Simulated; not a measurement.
A relaxation computed with an electronic-structure code, from input to last step.

```yaml
crystal:
  lattice:
    - [4.5004839681, 0.0, 0.0]
    - [0.0, 5.0775531, 0.0]
    - [-1.6160835101, 0.0, 8.4103233977]
  atoms:
    - { symbol: Ta, position: [0.38750281, 0.75, 0.62180369] }
    - { symbol: Ta, position: [0.61249719, 0.25, 0.37819631] }
    - { symbol: Ta, position: [0.21046106, 0.75, 0.1275397] }
    - { symbol: Ta, position: [0.78953894, 0.25, 0.8724603] }
    - { symbol: Ni, position: [0.29418221, 0.99872364, 0.87680968] }
    - { symbol: Ni, position: [0.88586021, 0.99739824, 0.62666734] }
    - { symbol: Ni, position: [0.79787617, 0.75, 0.87337735] }
    - { symbol: Ni, position: [0.11413979, 0.49739824, 0.37333266] }
    - { symbol: Ni, position: [0.63419069, 0.75, 0.37621318] }
    - { symbol: Ni, position: [0.29418221, 0.50127636, 0.87680968] }
    - { symbol: Ni, position: [0.36580931, 0.25, 0.62378682] }
    - { symbol: Ni, position: [0.70581779, 0.00127636, 0.12319032] }
    - { symbol: Ni, position: [0.70581779, 0.49872364, 0.12319032] }
    - { symbol: Ni, position: [0.11413979, 0.00260176, 0.37333266] }
    - { symbol: Ni, position: [0.20212383, 0.25, 0.12662265] }
    - { symbol: Ni, position: [0.88586021, 0.50260176, 0.62666734] }
basis:
  ecutwfc: 420
kpoints:
  mp_grid: { grid: [4, 4, 2] }
hamiltonian:
  xc: pbe
scf:
  occupations: { method: gaussian, width: 0.1 }
  lower_state_search: "off"
output:
  forces: true
  stress: true
  eigenvalues: true
relax:
  adjacent_minimum: "off"
  f_tol: 0.04
  max_steps: 70
  cell: { stress_tol: 0.4 }
```

```bash
dft run input.yaml --threads 8 --pin off --max-ram 20480MiB --backend cpu --events-out ev --progress --plain --runs-dir out
```

Theory: DFT PBE, scalar-relativistic, plane waves, PAW.

Of 5 frames 5 are shown, positions in Å and forces in eV/Å; the SCF threshold varies from step to step. Steps run on the plane waves of an earlier cell, with a Pulay correction in the pressure. The basis is chosen afresh for the last frame, the zero of the energies, and at times for earlier ones too; energy and pressure step there, also at an unchanged geometry. Spin polarisation was left out; whether the Ni atoms would carry moments isn't shown by this run.

```xyz
16
Lattice="4.5005 0.0000 0.0000 0.0000 5.0776 0.0000 -1.6161 0.0000 8.4103" Properties=species:S:1:pos:R:3:forces:R:3 pbc="T T T" step=1 free_energy_over_end_meV_per_atom=8.06 pressure_GPa=7.15
Ta    0.7391    3.8082    5.2296   -0.0001    0.0000    0.0221
Ta    2.1453    1.2694    3.1808    0.0001    0.0000   -0.0221
Ta    0.7411    3.8082    1.0727    0.0191    0.0000    0.0163
Ta    2.1433    1.2694    7.3377   -0.0191    0.0000   -0.0163
Ni   -0.0930    5.0711    7.3743    0.0140   -0.0091   -0.0244
Ni    2.9741    5.0643    5.2705    0.0229    0.0211   -0.0155
Ni    2.1794    3.8082    7.3454    0.0167    0.0000    0.0082
Ni   -0.0897    2.5256    3.1398   -0.0229    0.0211    0.0155
Ni    2.2462    3.8082    3.1641   -0.0248    0.0000    0.0010
Ni   -0.0930    2.5453    7.3743    0.0140    0.0091   -0.0244
Ni    0.6382    1.2694    5.2462    0.0248    0.0000   -0.0010
Ni    2.9774    0.0065    1.0361   -0.0140    0.0091    0.0244
Ni    2.9774    2.5323    1.0361   -0.0140   -0.0091    0.0244
Ni   -0.0897    0.0132    3.1398   -0.0229   -0.0211    0.0155
Ni    0.7050    1.2694    1.0649   -0.0167    0.0000   -0.0082
Ni    2.9741    2.5520    5.2705    0.0229   -0.0211   -0.0155
16
Lattice="4.5448 0.0000 -0.0006 0.0000 5.1223 0.0000 -1.6330 0.0000 8.4877" Properties=species:S:1:pos:R:3:forces:R:3 pbc="T T T" step=2 free_energy_over_end_meV_per_atom=0.27 pressure_GPa=0.54
Ta    0.7498    3.8417    5.2776    0.0095    0.0000    0.0091
Ta    2.1619    1.2806    3.2096   -0.0095    0.0000   -0.0091
Ta    0.7488    3.8417    1.0841    0.0121    0.0000    0.0116
Ta    2.1629    1.2806    7.4030   -0.0121    0.0000   -0.0116
Ni   -0.0932    5.1152    7.4416    0.0061   -0.0018   -0.0105
Ni    3.0070    5.1086    5.3183   -0.0298    0.0173   -0.0120
Ni    2.2040    3.8417    7.4119    0.0097    0.0000    0.0066
Ni   -0.0952    2.5475    3.1689    0.0298    0.0173    0.0120
Ni    2.2691    3.8417    3.1945   -0.0881    0.0000   -0.0044
Ni   -0.0932    2.5682    7.4416    0.0061    0.0018   -0.0105
Ni    0.6426    1.2806    5.2926    0.0881    0.0000    0.0044
Ni    3.0049    0.0071    1.0456   -0.0061    0.0018    0.0105
Ni    3.0049    2.5541    1.0456   -0.0061   -0.0018    0.0105
Ni   -0.0952    0.0137    3.1689    0.0298   -0.0173    0.0120
Ni    0.7077    1.2806    1.0753   -0.0097    0.0000   -0.0066
Ni    3.0070    2.5748    5.3183   -0.0298   -0.0173   -0.0120
16
Lattice="4.5473 0.0000 0.0001 0.0000 5.1278 0.0000 -1.6328 0.0000 8.4935" Properties=species:S:1:pos:R:3:forces:R:3 pbc="T T T" step=3 free_energy_over_end_meV_per_atom=0.17 pressure_GPa=0.04
Ta    0.7513    3.8459    5.2828    0.0037    0.0000    0.0038
Ta    2.1632    1.2820    3.2108   -0.0037    0.0000   -0.0038
Ta    0.7494    3.8459    1.0852    0.0048    0.0000    0.0063
Ta    2.1651    1.2820    7.4083   -0.0048    0.0000   -0.0063
Ni   -0.0914    5.1208    7.4460    0.0015   -0.0010   -0.0034
Ni    3.0089    5.1149    5.3214   -0.0184    0.0100   -0.0062
Ni    2.2076    3.8459    7.4177    0.0071    0.0000    0.0045
Ni   -0.0944    2.5510    3.1721    0.0184    0.0100    0.0062
Ni    2.2656    3.8459    3.1972   -0.0544    0.0000   -0.0045
Ni   -0.0914    2.5710    7.4460    0.0015    0.0010   -0.0034
Ni    0.6489    1.2820    5.2964    0.0544    0.0000    0.0045
Ni    3.0059    0.0071    1.0475   -0.0015    0.0010    0.0034
Ni    3.0059    2.5568    1.0475   -0.0015   -0.0010    0.0034
Ni   -0.0944    0.0129    3.1721    0.0184   -0.0100    0.0062
Ni    0.7069    1.2820    1.0758   -0.0071    0.0000   -0.0045
Ni    3.0089    2.5768    5.3214   -0.0184   -0.0100   -0.0062
16
Lattice="4.5466 0.0000 0.0008 0.0000 5.1289 0.0000 -1.6312 0.0000 8.4947" Properties=species:S:1:pos:R:3:forces:R:3 pbc="T T T" step=4 free_energy_over_end_meV_per_atom=0.14 pressure_GPa=0.01
Ta    0.7504    3.8467    5.2867    0.0141    0.0000   -0.0069
Ta    2.1650    1.2822    3.2088   -0.0141    0.0000    0.0069
Ta    0.7487    3.8467    1.0858    0.0004    0.0000   -0.0011
Ta    2.1667    1.2822    7.4098   -0.0004    0.0000    0.0011
Ni   -0.0896    5.1222    7.4471   -0.0014   -0.0020   -0.0001
Ni    3.0083    5.1174    5.3212    0.0006   -0.0028    0.0022
Ni    2.2101    3.8467    7.4197    0.0026    0.0000   -0.0007
Ni   -0.0928    2.5530    3.1743   -0.0006   -0.0028   -0.0022
Ni    2.2570    3.8467    3.1982    0.0066    0.0000   -0.0022
Ni   -0.0896    2.5712    7.4471   -0.0014    0.0020   -0.0001
Ni    0.6584    1.2822    5.2973   -0.0066    0.0000    0.0022
Ni    3.0050    0.0067    1.0484    0.0014    0.0020    0.0001
Ni    3.0050    2.5577    1.0484    0.0014   -0.0020    0.0001
Ni   -0.0928    0.0115    3.1743   -0.0006    0.0028   -0.0022
Ni    0.7053    1.2822    1.0758   -0.0026    0.0000    0.0007
Ni    3.0083    2.5760    5.3212    0.0006    0.0028    0.0022
16
Lattice="4.5466 0.0000 0.0008 0.0000 5.1289 0.0000 -1.6312 0.0000 8.4947" Properties=species:S:1:pos:R:3:forces:R:3 pbc="T T T" step=5 free_energy_over_end_meV_per_atom=0.00 pressure_GPa=0.01
Ta    0.7504    3.8467    5.2867    0.0141    0.0000   -0.0068
Ta    2.1650    1.2822    3.2088   -0.0141    0.0000    0.0068
Ta    0.7487    3.8467    1.0858    0.0004    0.0000   -0.0012
Ta    2.1667    1.2822    7.4098   -0.0004    0.0000    0.0012
Ni   -0.0896    5.1222    7.4471   -0.0014   -0.0020   -0.0001
Ni    3.0083    5.1174    5.3212    0.0006   -0.0029    0.0023
Ni    2.2101    3.8467    7.4197    0.0026    0.0000   -0.0006
Ni   -0.0928    2.5530    3.1743   -0.0006   -0.0029   -0.0023
Ni    2.2570    3.8467    3.1982    0.0066    0.0000   -0.0023
Ni   -0.0896    2.5712    7.4471   -0.0014    0.0020   -0.0001
Ni    0.6584    1.2822    5.2973   -0.0066    0.0000    0.0023
Ni    3.0050    0.0067    1.0484    0.0014    0.0020    0.0001
Ni    3.0050    2.5577    1.0484    0.0014   -0.0020    0.0001
Ni   -0.0928    0.0115    3.1743   -0.0006    0.0029   -0.0023
Ni    0.7053    1.2822    1.0758   -0.0026    0.0000    0.0006
Ni    3.0083    2.5760    5.3212    0.0006    0.0029    0.0023
```

It took 25 s on 8 threads of Arm Neoverse V2, with other jobs on the host, peak memory 1.7 GiB.

The k mesh is coarse. Spin–orbit coupling is left out, which can shift energies with elements as heavy as these.